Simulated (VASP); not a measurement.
# MgZnO2 (R-3m) in VASP: reference runs

Reference runs on MgZnO2: the cell as given.

Program: VASP 6.6.1. These are calculated values, not measurements. Logs are shortened: lines on timing, memory, paths and dates and some standing lists are left out, and cuts for length are marked.

### Step 1. Starting point

Symmetry: R-3m, No. 166, trigonal system. Conventional cell: a = 3.044 Å, b = 3.044 Å, c = 14.839 Å, α = 90.00°, β = 90.00°, γ = 120.00°. Zn (site symmetry -3m) has 6 O at 2.17 Å as nearest neighbours. Mg (site symmetry -3m) has 6 O at 2.12 Å as nearest neighbours. O (site symmetry 3m) has 3 Mg at 2.12 Å and 3 Zn at 2.17 Å as nearest neighbours.

The cell comes from a database or a generator and needn't be the stable form of this composition.

### Step 2. Single point, PBE

File INCAR:

```
SYSTEM = MgZnO2
ALGO = Normal ; EDIFF = 1E-7
ENCUT = 520 ; GGA = PE
ISIF = 2 ; ISMEAR = -1
LASPH = .TRUE. ; LCHARG = .FALSE.
LREAL = .FALSE. ; LWAVE = .FALSE.
NBANDS = 21 ; NELM = 100
PREC = Accurate ; SIGMA = 0.05
```

File KPOINTS:

```
k-points
0
G
  10 10 10
  0 0 0
```

File POSCAR:

```
MgZnO2
1.0
    1.5218139929      0.8786197184      4.9464700837
   -1.5218139929      0.8786197184      4.9464700837
    0.0000000000     -1.7572394369      4.9464700837
Zn Mg O
1 1 2
Direct
    0.5000000000      0.5000000000      0.5000000000
    0.0000000000      0.0000000000      0.0000000000
    0.7470870000      0.7470870000      0.7470870000
    0.2529130000      0.2529130000      0.2529130000
```

Potentials or basis: VASP PAW PBE potentials, release 64 (Zn, Mg, O).

The run is started by

```bash
> cat potpaw_PBE.64/Zn/POTCAR potpaw_PBE.64/Mg/POTCAR potpaw_PBE.64/O/POTCAR > POTCAR
> mpirun -np 1 vasp_std > vasp.out
```

OUTCAR:

```text
SYSTEM = MgZnO2
   EDIFF = 1E-7
   ENCUT = 520
   GGA = PE
   ISIF = 2
   ISMEAR = -1
   LASPH = .TRUE.
   LREAL = .FALSE.
   NELM = 100
   PREC = Accurate

 ion  position               nearest neighbor table
   1  0.500  0.500  0.500-   4 2.17   3 2.17   4 2.17   4 2.17   3 2.17   3 2.17   2 3.03   2 3.03
                             2 3.03   2 3.03   2 3.03   2 3.03
   2  0.000  0.000  0.000-   3 2.12   4 2.12   3 2.12   3 2.12   4 2.12   4 2.12   1 3.03   1 3.03
                             1 3.03   1 3.03   1 3.03   1 3.03
   3  0.747  0.747  0.747-   2 2.12   2 2.12   2 2.12   1 2.17   1 2.17   1 2.17
   4  0.253  0.253  0.253-   2 2.12   2 2.12   2 2.12   1 2.17   1 2.17   1 2.17

  LATTYP: Found a trigonal (rhomboedric) cell.
 ALAT       =     5.2493291693
 COS(alpha) =     0.8319085870

  Lattice vectors:

 A1 = (   1.5218139929,   0.8786197184,   4.9464700837)
 A2 = (  -1.5218139929,   0.8786197184,   4.9464700837)
 A3 = (   0.0000000000,  -1.7572394369,   4.9464700837)

Analysis of symmetry for initial positions (statically):
=====================================================================
 Subroutine PRICEL returns:
 Original cell was already a primitive cell.

 Routine SETGRP: Setting up the symmetry group for a
 trigonal (rhombohedral) supercell.

 Subroutine GETGRP returns: Found 12 space group operations
 (whereof 12 operations were pure point group operations)
 out of a pool of 12 trial point group operations.

The static configuration has the point symmetry D_3d.

Analysis of symmetry for dynamics (positions and initial velocities):
=====================================================================
 Subroutine PRICEL returns:
 Original cell was already a primitive cell.

 Routine SETGRP: Setting up the symmetry group for a
 trigonal (rhombohedral) supercell.

 Subroutine GETGRP returns: Found 12 space group operations
 (whereof 12 operations were pure point group operations)
 out of a pool of 12 trial point group operations.

The dynamic configuration has the point symmetry D_3d.

 Subroutine INISYM returns: Found 12 space group operations
 (whereof 12 operations are pure point group operations),
 and found     1 'primitive' translations

----------------------------------------------------------------------------------------

                                     Primitive cell

  volume of cell :      39.6834

  direct lattice vectors                    reciprocal lattice vectors
     1.521813993  0.878619718  4.946470084     0.328555265  0.189691471  0.067388123
    -1.521813993  0.878619718  4.946470084    -0.328555265  0.189691471  0.067388123
     0.000000000 -1.757239437  4.946470084     0.000000000 -0.379382942  0.067388123

  length of vectors
     5.249329169  5.249329169  5.249329169     0.385321392  0.385321392  0.385321392

  position of ions in fractional coordinates (direct lattice)
     0.500000000  0.500000000  0.500000000
     0.000000000  0.000000000  0.000000000
     0.747087000  0.747087000  0.747087000
     0.252913000  0.252913000  0.252913000

  ion indices of the primitive-cell ions
   primitive index   ion index
                 1           1
                 2           2
                 3           3
                 4           4

----------------------------------------------------------------------------------------

 KPOINTS: k-points

Automatic generation of k-mesh.
 Grid dimensions read from file:
 generate k-points for:   10   10   10

 Generating k-lattice:

  Cartesian coordinates                     Fractional coordinates (reciprocal lattice)
     0.032855527  0.018969147  0.006738812     0.100000000  0.000000000  0.000000000
    -0.032855527  0.018969147  0.006738812     0.000000000  0.100000000  0.000000000
     0.000000000 -0.037938294  0.006738812    -0.000000000 -0.000000000  0.100000000

  Length of vectors
     0.038532139  0.038532139  0.038532139

  Shift w.r.t. Gamma in fractional coordinates (k-lattice)
     0.000000000  0.000000000  0.000000000

 Subroutine IBZKPT returns following result:
 ===========================================

 Found    116 irreducible k-points:

 Following reciprocal coordinates:
            Coordinates               Weight
  0.000000  0.000000  0.000000      1.000000
  0.100000  0.000000  0.000000      6.000000
  0.200000  0.000000  0.000000      6.000000
  0.300000  0.000000  0.000000      6.000000
  0.400000  0.000000  0.000000      6.000000
  0.500000  0.000000  0.000000      3.000000
[... 16 lines left out ...]
  0.300000  0.300000  0.000000      6.000000
  0.400000  0.300000  0.000000     12.000000
 [... further k-points ...]
   k-points           NKPTS =    116   k-points in BZ     NKDIM =    116   number of bands    NBANDS=     21
   number of dos      NEDOS =    301   number of ions     NIONS =      4
   total plane-waves  NPLWV =  64000
   dimension x,y,z NGX =    40 NGY =   40 NGZ =   40
   dimension x,y,z NGXF=    80 NGYF=   80 NGZF=   80
   ions per type =               1   1   2
   NGX,Y,Z   is equivalent  to a cutoff of  12.67, 12.67, 12.67 a.u.
   NGXF,Y,Z  is equivalent  to a cutoff of  25.34, 25.34, 25.34 a.u.
 SYSTEM =  MgZnO2
   PREC   = accura    normal or accurate (medium, high low for compatibility)
   ISTART =      0    job   : 0-new  1-cont  2-samecut
   ICHARG =      2    charge: 1-file 2-atom 10-const
   ISPIN  =      1    spin polarized calculation?
   LNONCOLLINEAR =      F non collinear calculations
   LSORBIT =      F    spin-orbit coupling
   LASPH  =      T    aspherical Exc in radial PAW
   ENCUT  =  520.0 eV  38.22 Ry    6.18 a.u.   9.76  9.76  9.76*2*pi/ulx,y,z
   NELM   =    100;   NELMIN=  2; NELMDL= -5     # of ELM steps
   EDIFF  = 0.1E-06   stopping-criterion for ELM
   LREAL  =      F    real-space projection
   EDIFFG = 0.1E-05   stopping-criterion for IOM
   NSW    =      0    number of steps for IOM
   IBRION =     -1    ionic relax: 0-MD 1-quasi-New 2-CG
   NFREE  =      0    steps in history (QN), initial steepest desc. (CG)
   ISIF   =      2    stress and relaxation
   ISYM   =      2    0-nonsym 1-usesym 2-fastsym
   POTIM  = 0.5000    time-step for ionic-motion
   TEBEG  =    0.0;   TEEND  =   0.0 temperature during run
   PSTRESS=    0.0 pullay stress
   NELECT =      26.0000    total number of electrons
   NUPDOWN=      -1.0000    fix difference up-down
   EMIN   =  10.00;   EMAX   =-10.00  energy-range for DOS
   EFERMI =   0.00;   METHOD = LEGACY
   ISMEAR =    -1;   SIGMA  =   0.05  broadening in eV -4-tet -1-fermi 0-gaus
   EFERMI_NEDOS =   21; number of points for ismear=-14 and -15
   IALGO  =     38    algorithm
   IMIX   =      4    mixing-type and parameters
     AMIX     =   0.40;   BMIX     =  1.00
     AMIX_MAG =   1.60;   BMIX_MAG =  1.00
  volume/ion in A,a.u.               =       9.92        66.95
  Fermi-wavevector in a.u.,A,eV,Ry     =   1.421880  2.686963 27.507473  2.021742
  Thomas-Fermi vector in A             =   2.542643
   LORBIT       =      0    0 simple, 1 ext, 2 COOP (PROOUT), +10 PAW based schemes
   GGA     = PE    functional components
   LHFCALC =     F    Hartree Fock is set to
   AEXX    =    0.0000 exact exchange contribution
   IVDW    =     0    specifies the selected vdW correction
   LEPSILON=     F    determine dielectric tensor
   LRPA    =     F    only Hartree local field effects (RPA)
 non-spin polarized calculation
  energy-cutoff  :      520.00
  volume of cell :       39.68
 maximum number of plane-waves:      1086
   NGX = 19   NGY = 19   NGZ = 19

 number of electron      26.0000006 magnetization

 Free energy of the ion-electron system (eV)
  ---------------------------------------------------
  ext. energy  EPLUGINS =         0.00000000
  ---------------------------------------------------
  free energy    TOTEN  =       -20.55760206 eV

  energy without entropy =      -20.55760206  energy(sigma->0) =      -20.55760206

 E-fermi :   3.7427     XC(G=0): -11.5124

 val. band max:        2.6301522442   @ k =   0.5000   0.5000   0.5000
 cond. band min:       5.0032783556   @ k =   0.0000   0.0000   0.0000
 fundamental gap:      2.3731261115
 Fermi energy:         3.7426976518

 k-point     1 :       0.0000    0.0000    0.0000
  band No.  band energies     occupation
      1     -15.0424      2.00000
      2     -13.7951      2.00000
      3      -3.3955      2.00000
      4      -2.1408      2.00000
      5      -2.1408      2.00000
      6      -1.5554      2.00000
[... 13 lines left out ...]
     20      18.9694      0.00000
     21      18.9694      0.00000

 k-point     2 :       0.1000    0.0000    0.0000
  band No.  band energies     occupation
      1     -14.9498      2.00000
      2     -13.7702      2.00000
      3      -3.2511      2.00000
      4      -2.1645      2.00000
      5      -2.1085      2.00000
      6      -1.5951      2.00000
[... 13 lines left out ...]
     20      19.0235      0.00000
     21      19.0514      0.00000

 k-point     3 :       0.2000    0.0000    0.0000
  band No.  band energies     occupation
      1     -14.6941      2.00000
      2     -13.7061      2.00000
      3      -2.8875      2.00000
      4      -2.1855      2.00000
      5      -2.0462      2.00000
      6      -1.7725      2.00000
[... 13 lines left out ...]
     20      18.4420      0.00000
     21      19.1634      0.00000

 k-point     4 :       0.3000    0.0000    0.0000
  band No.  band energies     occupation
      1     -14.3400      2.00000
      2     -13.6366      2.00000
      3      -2.6037      2.00000
      4      -2.2421      2.00000
      5      -2.0411      2.00000
      6      -1.9576      2.00000
[... 13 lines left out ...]
     20      17.0241      0.00000
     21      19.3606      0.00000

 k-point     5 :       0.4000    0.0000    0.0000
  band No.  band energies     occupation
      1     -13.9888      2.00000
      2     -13.6190      2.00000
      3      -2.7461      2.00000
      4      -2.4757      2.00000
      5      -2.0868      2.00000
      6      -1.6971      2.00000
[... 13 lines left out ...]
     20      16.9199      0.00000
     21      19.2324      0.00000

 k-point     6 :       0.5000    0.0000    0.0000
  band No.  band energies     occupation
      1     -13.7764      2.00000
      2     -13.6837      2.00000
      3      -2.9492      2.00000
      4      -2.3800      2.00000
      5      -2.1107      2.00000
      6      -1.7232      2.00000
[... 13 lines left out ...]
     20      16.8596      0.00000
     21      19.1466      0.00000

 k-point     7 :       0.1000    0.1000    0.0000
  band No.  band energies     occupation
      1     -14.9413      2.00000
      2     -13.7819      2.00000
      3      -3.2285      2.00000
      4      -2.1654      2.00000
      5      -2.1075      2.00000
      6      -1.5968      2.00000
[... 13 lines left out ...]
     20      19.0809      0.00000
     21      19.1388      0.00000
[... 291 lines left out ...]
      1     -13.7028      2.00000
      2     -13.6370      2.00000
      3      -2.7001      2.00000
      4      -2.4125      2.00000
      5      -2.2090      2.00000
      6      -1.7295      2.00000
[... 13 lines left out ...]
     20      17.2590      0.00000
     21      17.6178      0.00000

 k-point    21 :      -0.3000    0.2000   -0.0000
  band No.  band energies     occupation
      1     -13.8912      2.00000
      2     -13.5706      2.00000
      3      -2.6740      2.00000
      4      -2.2792      2.00000
      5      -2.0850      2.00000
      6      -1.8021      2.00000
[... 13 lines left out ...]
     20      16.4862      0.00000
     21      17.9663      0.00000

 k-point    22 :      -0.2000    0.2000    0.0000
  band No.  band energies     occupation
      1     -14.1837      2.00000
      2     -13.5841      2.00000
      3      -2.4573      2.00000
      4      -2.2204      2.00000
      5      -2.1575      2.00000
      6      -1.8499      2.00000
[... 13 lines left out ...]
     20      16.5481      0.00000
     21      18.4494      0.00000

 k-point    23 :       0.3000    0.3000    0.0000
  band No.  band energies     occupation
      1     -14.2882      2.00000
      2     -13.6939      2.00000
      3      -2.4762      2.00000
      4      -2.3455      2.00000
      5      -2.0985      2.00000
      6      -2.0142      2.00000
[... 13 lines left out ...]
     20      18.1057      0.00000
     21      19.3483      0.00000

 k-point    24 :       0.4000    0.3000    0.0000
  band No.  band energies     occupation
      1     -14.0699      2.00000
      2     -13.6550      2.00000
      3      -2.7520      2.00000
      4      -2.2497      2.00000
      5      -2.0999      2.00000
      6      -1.9493      2.00000
[... 13 lines left out ...]
     20      17.7595      0.00000
     21      18.3266      0.00000

 [... further k-points ...]
[... 5 lines left out ...]
  --------------------------------------------------------------------------------------
  -------------------------------------------------------------------------------------
  Total       -0.1082075     -0.1082075     -0.1710130      0.0000000      0.0000000      0.0000000
  in kB       -4.3687648     -4.3687648     -6.9044740      0.0000000      0.0000000      0.0000000
  external PRESSURE =      -5.2140012 kB  Pullay stress =       0.0000000 kB

 VOLUME and BASIS-vectors are now :
 -----------------------------------------------------------------------------
  energy-cutoff  :      520.00
  volume of cell :       39.68
      direct lattice vectors                 reciprocal lattice vectors
     1.521813993  0.878619718  4.946470084     0.328555265  0.189691471  0.067388123
    -1.521813993  0.878619718  4.946470084    -0.328555265  0.189691471  0.067388123
     0.000000000 -1.757239437  4.946470084     0.000000000 -0.379382942  0.067388123

 POSITION                                       TOTAL-FORCE (eV/Angst)
 -----------------------------------------------------------------------------------
      0.00000     -0.00000      7.41971         0.000000     -0.000000      0.000000
      0.00000      0.00000      0.00000        -0.000000      0.000000      0.000000
      0.00000     -0.00000     11.08633        -0.000000     -0.000000      0.013111
      0.00000     -0.00000      3.75308        -0.000000      0.000000     -0.013111
 -----------------------------------------------------------------------------------
    total drift:                               -0.000000      0.000000     -0.000000

  FREE ENERGIE OF THE ION-ELECTRON SYSTEM (eV)
  ---------------------------------------------------
  free  energy   TOTEN  =       -20.5576020628 eV

  energy  without entropy=      -20.5576020627  energy(sigma->0) =      -20.55760206
```

Run time: 6.3 min. Hardware: 1 thread of AMD EPYC 7R43 (Zen 3), shared host; peak memory 0.26 GiB.

Results:

```yaml
Free_energy: -20.5576 eV
Pressure: -0.5 GPa
Largest_force: 0.013 eV/Å
Band_gap_on_the_k_mesh: 2.37 eV, indirect (least direct gap 2.69 eV)
```

Forces on the atoms (eV/Å):
```
Zn   0.000  0.000  0.000
Mg   0.000  0.000  0.000
O    0.000  0.000  0.013
O    0.000  0.000 -0.013
```

A k mesh can miss the band edges. PBE gaps usually lie below the measured ones, often by a third to a half.
